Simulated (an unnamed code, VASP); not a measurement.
**HfO2 in two plane-wave programs**

Aim: how closely do two programs agree when they are given the same cell, functional and k mesh? The cell is taken from a series of runs on this material, whose earlier steps may have relaxed, scaled, displaced or heated it; both programs get it as it stands.

Method: plane waves, with VASP 6.6.1 beside it; PBEsol, in the unnamed code.

### 1. The structure

It takes space group P4_2/mnm (No. 136, tetragonal). The conventional cell has a = 4.814 Å, b = 4.814 Å, c = 3.205 Å, α = 90.00°, β = 90.00°, γ = 90.00°. Hf has 6 O at 2.08 Å nearest. Nearest to O lie 3 Hf at 2.08 Å. Farther neighbours and most contacts between anions are not listed.

As a file:

```xyz
6
Lattice="4.8135 0.0000 0.0000 0.0000 4.8135 0.0000 0.0000 0.0000 3.2054" Properties=species:S:1:pos:R:3 pbc="T T T"
Hf    2.4068    2.4068    1.6027
Hf    0.0000    0.0000    0.0000
O     3.8794    0.9342    1.6027
O     3.3409    3.3409    0.0000
O     1.4726    1.4726    0.0000
O     0.9342    3.8794    1.6027
```

### 2. VASP: single point, PBEsol

With cell and atoms fixed, the geometry can't cause a difference; cores, projectors, grids and the points listed under the comparison can.

Lines of VASP's logs that name or quote its potential files are left out.

The input, INCAR:

```
SYSTEM = HfO2
PREC = Accurate
ENCUT = 520
EDIFF = 1E-06
NELM = 120
ISMEAR = 0
SIGMA = 0.01
LREAL = .FALSE.
ALGO = Normal
GGA = PS
NBANDS = 28
LASPH = .TRUE.
LORBIT = 11
LWAVE = .FALSE.
LCHARG = .FALSE.
ISIF = 2
GGA_COMPAT = .FALSE.
EFERMI = MIDGAP
KPAR = 2
```

The input, POSCAR:

```
HfO2
1.0
    4.8135329900      0.0000000000      0.0000000000
    0.0000000000      4.8135329900      0.0000000000
    0.0000000000      0.0000000000      3.2054154100
Hf O
2 4
Direct
    0.5000000000      0.5000000000      0.5000000000
    0.0000000000      0.0000000000      0.0000000000
    0.8059281117      0.1940718883      0.5000000000
    0.6940718883      0.6940718883      0.0000000000
    0.3059281117      0.3059281117      0.0000000000
    0.1940718883      0.8059281117      0.5000000000
```

The input, KPOINTS:

```
Automatic mesh
0
Gamma
4 4 6
0 0 0
```

PAW data sets: Hf_pv and O (PBE family, release 64).

The run is started by

```console
$ mpirun -np 2 vasp_std
```

Numbers of over 12 decimals in the logs are rounded to 6 here.

Output:

```text
[banner, memory and clock lines left out]
running    2 mpi-ranks, on    1 nodes
 distrk:  each k-point on    1 cores,    2 groups
 distr:  one band on    1 cores,    1 groups

 POSCAR found type information on POSCAR HfO
 POSCAR found :  2 types and       6 ions
|                                                                             |
|               ----> ADVICE to this user running VASP <----                  |
|                                                                             |
|     You enforced a specific xc type in the INCAR file but a different       |
|     [... a line on the potential file left out ...]
|     I HOPE YOU KNOW WHAT YOU ARE DOING!                                     |
|                                                                             |

 LDA part: xc-table for (Slater+PW92), standard interpolation
 POSCAR, INCAR and KPOINTS ok, starting setup
 FFT: planning ... GRIDC
 FFT: planning ... GRID_SOFT
 FFT: planning ... GRID
 WAVECAR not read
 entering main loop
       N       E                     dE             d eps       ncg     rms          rms(c)
DAV:   1     0.262430517559E+03    0.26243E+03   -0.25208E+04  1344   0.155E+03
DAV:   2    -0.583121495112E+02   -0.32074E+03   -0.31268E+03  1776   0.379E+02
DAV:   3    -0.730535625814E+02   -0.14741E+02   -0.14687E+02  1560   0.763E+01
DAV:   4    -0.732336823292E+02   -0.18012E+00   -0.17995E+00  1816   0.928E+00
DAV:   5    -0.732354662798E+02   -0.17840E-02   -0.17836E-02  1644   0.842E-01    0.842E+01
DAV:   6    -0.635839382857E+02    0.96515E+01   -0.51414E+01  1496   0.399E+01    0.703E+01
DAV:   7    -0.633918025966E+02    0.19214E+00   -0.26641E+00  1592   0.109E+01    0.383E+01
DAV:   8    -0.633671802891E+02    0.24622E-01   -0.20759E-01  1484   0.359E+00    0.671E+00
DAV:   9    -0.633510680048E+02    0.16112E-01   -0.80414E-02  1456   0.192E+00    0.321E+00
DAV:  10    -0.633499165902E+02    0.11514E-02   -0.70928E-03  1672   0.558E-01    0.753E-02
DAV:  11    -0.633499610764E+02   -0.44486E-04   -0.37860E-04  1624   0.133E-01    0.256E-02
DAV:  12    -0.633499714311E+02   -0.10355E-04   -0.17658E-05  1684   0.274E-02    0.637E-02
DAV:  13    -0.633499726519E+02   -0.12208E-05   -0.11838E-06  1020   0.770E-03    0.677E-03
DAV:  14    -0.633499726648E+02   -0.12858E-07   -0.23600E-07   756   0.323E-03
   1 F= -.63349973E+02 E0= -.63349973E+02  d E =0.000000E+00
```

From OUTCAR (step 2):

```text
ion  position               nearest neighbor table
   1  0.500  0.500  0.500-   4 2.08   5 2.08   4 2.08   5 2.08   3 2.08   6 2.08   2 3.76   2 3.76
                             2 3.76   2 3.76   2 3.76   2 3.76   2 3.76   2 3.76
   2  0.000  0.000  0.000-   3 2.08   6 2.08   3 2.08   6 2.08   5 2.08   4 2.08   1 3.76   1 3.76
                             1 3.76   1 3.76   1 3.76   1 3.76   1 3.76   1 3.76
   3  0.806  0.194  0.500-   2 2.08   2 2.08   1 2.08
   4  0.694  0.694  0.000-   1 2.08   1 2.08   2 2.08
   5  0.306  0.306  0.000-   1 2.08   1 2.08   2 2.08
   6  0.194  0.806  0.500-   2 2.08   2 2.08   1 2.08

  LATTYP: Found a simple tetragonal cell.
 ALAT       =     4.8135329900
 C/A-ratio  =     0.6659174076

 Subroutine GETGRP returns: Found 16 space group operations
 (whereof  8 operations were pure point group operations)

The static configuration has the point symmetry D_2h.
 The point group associated with its full space group is D_4h.

 Found     24 irreducible k-points:

   k-points           NKPTS =     24   k-points in BZ     NKDIM =     24   number of bands    NBANDS=     28

   dimension x,y,z NGX =    36 NGY =   36 NGZ =   24
   dimension x,y,z NGXF=    72 NGYF=   72 NGZF=   48

   ENCUT  =  520.0 eV  38.22 Ry    6.18 a.u.   8.95  8.95  5.96*2*pi/ulx,y,z

   NELECT =      44.0000    total number of electrons

 k-points in reciprocal lattice and weights: Automatic mesh
   0.00000000  0.00000000  0.00000000       0.010
   0.25000000  0.00000000  0.00000000       0.042
   0.50000000  0.00000000  0.00000000       0.021
   0.25000000  0.25000000  0.00000000       0.042
   0.50000000  0.25000000  0.00000000       0.042
   0.50000000  0.50000000  0.00000000       0.010
   0.00000000  0.00000000  0.16666667       0.021
   0.25000000  0.00000000  0.16666667       0.083
   0.50000000  0.00000000  0.16666667       0.042
[...]
0.50000000  0.25000000  0.50000000       0.042
   0.50000000  0.50000000  0.50000000       0.010

 average (electrostatic) potential at core
       1 -38.2332       2 -38.2332       3 -71.1863       4 -71.1863       5 -71.1863
       6 -71.1863

 E-fermi :   4.2075

 k-point     1 :       0.0000    0.0000    0.0000
  band No.  band energies     occupation
    ...
     18       0.6220      2.00000
     19       1.5113      2.00000
     20       1.7621      2.00000
     21       1.7621      2.00000
     22       2.2485      2.00000
     23       6.1665      0.00000
     24       6.3195      0.00000
     25       7.4400      0.00000
     26       7.7882      0.00000
     27       7.7882      0.00000
    ...

 k-point     2 :       0.2500    0.0000    0.0000
  band No.  band energies     occupation
    ...
     18       0.6128      2.00000
     19       0.8796      2.00000
     20       1.2413      2.00000
     21       1.4513      2.00000
     22       2.0295      2.00000
     23       6.5390      0.00000
     24       6.5966      0.00000
     25       7.8143      0.00000
     26       8.0697      0.00000
     27       8.1062      0.00000
    ...

 k-point     3 :       0.5000    0.0000    0.0000
  band No.  band energies     occupation
    ...
     18      -0.5317      2.00000
     19       0.7907      2.00000
     20       0.7907      2.00000
     21       1.5670      2.00000
     22       1.5670      2.00000
     23       6.8436      0.00000
     24       6.8436      0.00000
     25       8.4127      0.00000
     26       8.4127      0.00000
     27       8.7091      0.00000
    ...

  Total       -0.2879394     -0.2879394     -0.4045955      0.0000000      0.0000000      0.0000000
  in kB       -6.2115426     -6.2115426     -8.7280947      0.0000000      0.0000000      0.0000000
  external PRESSURE =      -7.0503933 kB  Pullay stress =       0.0000000 kB

  energy-cutoff  :      520.00
  volume of cell :       74.27
      direct lattice vectors                 reciprocal lattice vectors
     4.813532990  0.000000000  0.000000000     0.207747615  0.000000000  0.000000000
     0.000000000  4.813532990  0.000000000     0.000000000  0.207747615  0.000000000
     0.000000000  0.000000000  3.205415410     0.000000000  0.000000000  0.311972045

 POSITION                                       TOTAL-FORCE (eV/Angst)
 -----------------------------------------------------------------------------------
      2.40677      2.40677      1.60271         0.000000      0.000000     -0.000000
      0.00000      0.00000      0.00000         0.000000      0.000000     -0.000000
      3.87936      0.93417      1.60271        -0.078030      0.078030     -0.000000
      3.34094      3.34094      0.00000         0.078030      0.078030     -0.000000
      1.47260      1.47260      0.00000        -0.078030     -0.078030      0.000000
      0.93417      3.87936      1.60271         0.078030     -0.078030      0.000000
 -----------------------------------------------------------------------------------
    total drift:                                0.000000     -0.000000     -0.000000

  FREE ENERGIE OF THE ION-ELECTRON SYSTEM (eV)
  ---------------------------------------------------
  free  energy   TOTEN  =       -63.3499726648 eV

  energy  without entropy=      -63.3499726648  energy(sigma->0) =      -63.34997266

 total charge
# of ion       s       p       d       tot
------------------------------------------
    1        0.331   6.710   1.488   8.528
    2        0.331   6.710   1.488   8.528
    3        1.557   3.530   0.000   5.088
    4        1.557   3.530   0.000   5.088
    5        1.557   3.530   0.000   5.088
    6        1.557   3.530   0.000   5.088
--------------------------------------------------
tot          6.890  27.541   2.975  37.407

[... 3 further parts left out ...]
```

The run ends at a pressure of -0.71 GPa, with forces up to 0.11 eV/Å.

### 3. The unnamed code: single point, PBEsol

The unnamed code runs on its PAW soft_1 files.

The same cell, functional and mesh now go to the unnamed code, which takes its cutoff from its data sets.

The input, input.yaml:

```yaml
crystal:
  lattice:
    - [4.81353299, 0.0, 0.0]
    - [0.0, 4.81353299, 0.0]
    - [0.0, 0.0, 3.20541541]
  atoms:
    - { symbol: Hf, position: [0.5, 0.5, 0.5] }
    - { symbol: Hf, position: [0.0, 0.0, 0.0] }
    - { symbol: O, position: [0.8059281117, 0.1940718883, 0.5] }
    - { symbol: O, position: [0.6940718883, 0.6940718883, 0.0] }
    - { symbol: O, position: [0.3059281117, 0.3059281117, 0.0] }
    - { symbol: O, position: [0.1940718883, 0.8059281117, 0.5] }
kpoints:
  mp_grid: { grid: [4, 4, 6] }
scf:
  occupations: { method: fixed }
hamiltonian:
  xc: pbesol
  pseudopotentials:
    kind: paw
    frozen_core: stored
    paw: { folder: soft_1 }
    xc_functional: pbe
output:
  forces: false
  stress: false
  efg: { quadrupole_moments_barn: { Hf: 3.365, O: -0.02558 } }
```

The run is started by

```console
$ dft run input.yaml --threads 4 --pin off --max-ram 8192MiB --backend cpu --events-out ev --progress --plain --runs-dir out
```

Output:

```text
Hf: output.efg is read without spin–orbit coupling, which moves field gradients at and beside such atoms by some per cent and up to a factor of two; PAW files take it under magnetization.noncollinear and magnetization.spin_orbit
Engine: dft, aarch64-unknown-linux-gnu
Pseudopotentials: kind: paw
Pseudopotential: Hf, paw, valence charge 26, recommended cutoff 420 eV (normal), soft_1/Hf.paw
Pseudopotential: O, paw, valence charge 6, recommended cutoff 420 eV (normal), soft_1/O.paw
Functional definition: PBEsol
  exchange = pbesol_x
  correlation = pbesol_c
Crystal: 6 atoms, lattice volume = 74.270 Å³
Basis set: ecut = 420 eV, 1439 PW (Γ)
Bands: 46, of which v1, the nominal top of the filled ones, is band 38 counted from 1 (37 counted from 0)
Symmetry: 16 space group operations
Space group: P42/mnm (ITA 136), of the structure as read, at distance tolerance 4.2e-5 Å
k-points: 24 of 96
Non-local potential: Hf, projectors of the file, l = 0: 3, l = 1: 2, l = 2: 2, l = 3: 3
Non-local potential: O, projectors of the file, l = 0: 2, l = 1: 2, l = 2: 1
PAW form: soft (Blöchl's): semilocal exchange-correlation on the pseudo side does not see the compensation charge
PAW frozen core: Hf, as the file was generated: the input asks for it (`frozen_core: stored`)
PAW frozen core: O, as the file was generated: the input asks for it (`frozen_core: stored`)
PAW one-centre angular grid: Hf, 590 points (default); XC on 64 Gauss nodes
PAW one-centre angular grid: O, 110 points (default); XC on 64 Gauss nodes
Initial density: superposition of atomic densities (chi_scale 0.1, normalization cell, long waves kept (reshape's long-wave potential 0.00 eV rms))
Initial wavefunctions: pseudopotential atomic-orbital guess
Functional: x = pbesol(κ = 0.804, μ = 0.123457), c = pbesol(β = 0.046)
SCF iter   1: F=—  HF=-33453.295311 eV  |F-HF|=—  |Δ(HF+E_count)|=         —  Δρ=8.81e-2  dr2=4.73e0  ethr=3.10e-3  ⟨swp⟩=3.8  Hψ=3132  notcnv=0  defer=91
preconditioner: auto → Resta (q_TF=auto, 2.739 Å⁻¹)  ε∞=4.7  [insulator: Δε(μ)=2.996 eV  Ē_g=19.021 eV  n_scr=30 (ndim 8)  ℏωp=36.6 eV  f_vac=0.005  ε∞_Penn≈4.7]
SCF iter   2: F=—  HF=-33452.182292 eV  |F-HF|=—  |Δ(HF+E_count)|=    1.11e0  Δρ=4.04e-2  dr2=1.16e0  ethr=3.10e-3  ⟨swp⟩=2.3  Hψ=2294  notcnv=0  defer=74
SCF iter   3: F=—  HF=-33451.854796 eV  |F-HF|=—  |Δ(HF+E_count)|=   3.27e-1  Δρ=2.17e-2  dr2=3.23e-1  ethr=1.53e-3  ⟨swp⟩=2.0  Hψ=1816  notcnv=0  defer=117
automatic band count: iteration 3 solves 45 bands in place of 46: the levels show a gap, and the empty bands left out lie too high to hold charge; the band table lists the bands solved (type scf.n_extra_bands for more)
SCF iter   4: F=—  HF=-33451.759843 eV  |F-HF|=—  |Δ(HF+E_count)|=   9.50e-2  Δρ=7.37e-3  dr2=2.75e-2  ethr=4.25e-4  ⟨swp⟩=2.4  Hψ=2075  notcnv=0  defer=115
SCF iter   5: F=—  HF=-33451.776369 eV  |F-HF|=—  |Δ(HF+E_count)|=   1.65e-2  Δρ=3.52e-3  dr2=9.31e-3  ethr=3.62e-5  ⟨swp⟩=2.0  Hψ=1872  notcnv=0  defer=120
SCF iter   6: F=—  HF=-33451.772279 eV  |F-HF|=—  |Δ(HF+E_count)|=   4.09e-3  Δρ=6.44e-4  dr2=3.08e-4  ethr=1.22e-5  ⟨swp⟩=2.0  Hψ=2051  notcnv=0  defer=96
automatic band count: iteration 6 solves 44 bands in place of 45: the levels show a gap, and the empty bands left out lie too high to hold charge; the band table lists the bands solved (type scf.n_extra_bands for more)
SCF iter   7: F=—  HF=-33451.772920 eV  |F-HF|=—  |Δ(HF+E_count)|=   6.41e-4  Δρ=4.00e-4  dr2=1.06e-4  ethr=4.05e-7  ⟨swp⟩=2.0  Hψ=1974  notcnv=0  defer=60
SCF iter   8: F=—  HF=-33451.772961 eV  |F-HF|=—  |Δ(HF+E_count)|=   4.14e-5  Δρ=6.78e-5  dr2=3.42e-6  ethr=1.39e-7  ⟨swp⟩=2.0  Hψ=1763  notcnv=0  defer=16
SCF iter   9: F=—  HF=-33451.772969 eV  |F-HF|=—  |Δ(HF+E_count)|=   7.12e-6  Δρ=1.22e-5  dr2=1.05e-7  ethr=4.50e-9  ⟨swp⟩=2.7  Hψ=1912  notcnv=0  defer=14
SCF iter  10: F=-33451.772969 eV  HF=-33451.772969 eV  |F-HF|=1.16e-9  |Δ(HF+E_count)|=   8.15e-8  Δρ=2.43e-6  dr2=3.13e-9  ethr=1.32e-10  ⟨swp⟩=3.2  Hψ=2575  notcnv=0
SCF 1 converged in 10 iterations: F = -33451.772969 eV  dr2 = 3.13e-9
  greatest PAW one-centre occupation: 0.999 electrons in one spin orbital (limit 2), on the Hf atom at site 1 (counted from 0), in its partial waves of l = 0
SCF converged after 10 iterations
Free energy (F): -33451.772969 eV
Harris-Foulkes:  -33451.772969 eV  (|F-HF|=1.16e-9)
Internal energy: -33451.772969 eV  (E = F + TS)
E sigma→0 (E₀):  -33451.772969 eV
Fermi energy:    11.429193 eV
--- Per-component energies (eV) ---
  E_band       = -193.839097
  E_kinetic    = 1483.952966
  E_local      = -15428.691218  (includes V_loc(G=0)·N_el)
  E_nonlocal   = 339.640595
  E_hartree    = 7297.094158
  E_xc         = -810.699558
  E_vxc        = -870.499263  (∫ρ·V_xc dr)
  E_paw        = -15789.100249  (= ΣΔE_a)
  E_vpaw       = -312.437764  (= ΣTr[D̂ρ^β])
  E_aug_tail   = 0.003057  (compensation charges beyond the density's cutoff)
  E_ewald      = -10543.972719
  E_smearing   = -0.000000  (= −TS)
  E_closure    = -0.000000  (closes the sum)
  Σ components = -33451.772969   (vs F -33451.772969, Δ=0.00e0)
--- PAW observables at the nuclei: V_zz in 10²¹ V/m², potentials from the cell's mean, atoms counted from 1 ---
  atom   1  Hf V_zz =   +14.708706   η = 0.9991   by run symmetry: allowed   C_q = +1196.7789 MHz
            electrostatic potential = -14182.728102 V   contact ρ = none
  atom   2  Hf V_zz =   +14.708706   η = 0.9991   by run symmetry: allowed   C_q = +1196.7789 MHz
            electrostatic potential = -14182.728102 V   contact ρ = none
  atom   3  O  V_zz =    -1.560905   η = 0.3911   by run symmetry: allowed   C_q = +0.9655 MHz
            electrostatic potential = -628.172992 V   contact ρ = none
  atom   4  O  V_zz =    -1.560905   η = 0.3911   by run symmetry: allowed   C_q = +0.9655 MHz
            electrostatic potential = -628.172992 V   contact ρ = none
  atom   5  O  V_zz =    -1.560905   η = 0.3911   by run symmetry: allowed   C_q = +0.9655 MHz
            electrostatic potential = -628.172992 V   contact ρ = none
  atom   6  O  V_zz =    -1.560905   η = 0.3911   by run symmetry: allowed   C_q = +0.9655 MHz
            electrostatic potential = -628.172992 V   contact ρ = none
```

Run time: 2 s. Hardware: 4 threads of Arm Neoverse V2, shared host; peak memory 0.39 GiB.

In the SCF lines HF is the Harris–Foulkes energy and dr2 the Hartree energy of the density residual, in eV; the loop may stop once dr2 is under the threshold and the program's other checks hold. Hψ counts applications of the Hamiltonian.

### 4. Differences

Known differences besides the potentials themselves: fixed occupations in the unnamed code, narrow Gaussian smearing in VASP; the data sets hold 76 valence electrons in the unnamed code (on its PAW soft_1 files) and 44 in VASP; the cutoff is 420 eV in the unnamed code and 520 eV in VASP. Total energies have different zeros and are not compared.

The two programs side by side:

```csv
quantity,unnamed code,VASP,difference
gap on the k mesh (eV),3.974,3.918,+0.056
```

A gap on the mesh is an upper bound, since the band edges may lie between its points; neither run holds spin-orbit coupling, which can move the band edges of a compound of Hf.

### 5. What came out

| Quantity | Value |
| --- | --- |
| difference in gap on the k mesh (single point, PBEsol) | 0.056 eV |

In words: The difference in gap on the k mesh is 0.056 eV (single point, PBEsol), within the 0.08 eV picked in this series as the mark of a large difference. The data sets hold unlike numbers of valence electrons (76 in the unnamed code and 44 in VASP), so part of the differences may come from the potentials. Such differences can come from data sets, numerical settings and the points named under the comparisons, not from the functional's error against experiment.

[Lines on the potential files, build, host, timing and source positions are cut from VASP's logs without a mark.]

[Logs are printed without paths, hosts, clocks, repeated set-up lines and the standing remarks that a program may print on its own settings, such as how far it seeks lower states.]

[Hosts, paths, dates, database ids (printed as entryN), source tags and the programs' standing remarks are cut or masked in the printed files.]

[VASP runs that did not converge can be left out without a line of their own.]
